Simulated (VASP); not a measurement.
A run of VASP 6.6.1:

Contents of INCAR:

```
SYSTEM = InAs
PREC = Accurate ; ENCUT = 520
EDIFF = 1E-7 ; ISMEAR = -1
SIGMA = 0.05 ; LREAL = .FALSE.
LASPH = .TRUE. ; NELM = 80
ALGO = Normal ; ISIF = 2
LWAVE = .FALSE. ; LCHARG = .FALSE.
GGA = PE ; NBANDS = 26
```

File KPOINTS:

```
regular mesh
0
G
  7 7 4
  0 0 0
```

The input POSCAR:

```
InAs
1.0
    4.3113997005      0.0000000000      0.0000000000
   -2.1556998503      3.7337816665      0.0000000000
    0.0000000000      0.0000000000      7.0887855800
In As
2 2
Direct
    0.3333333333      0.6666666667      0.0005881400
    0.6666666667      0.3333333333      0.5005881400
    0.3333333333      0.6666666667      0.3749118600
    0.6666666667      0.3333333333      0.8749118600
```

Potentials or basis: VASP PAW PBE potentials, release 64 (In_d, As).

The run is started by

```bash
$ cat potpaw_PBE.64/In_d/POTCAR potpaw_PBE.64/As/POTCAR > POTCAR
$ mpirun -np 1 vasp_std > vasp.out
```

Hardware: 1 thread of Intel(R) Xeon(R) Platinum 8559C (Emerald Rapids) (shared host).

Q: Estimate the wall time of this run.

A: It took 60 s on 1 thread of Intel(R) Xeon(R) Platinum 8559C (Emerald Rapids) (shared host), peak memory 0.24 GiB. Counts: scf iterations 15, k points 24.
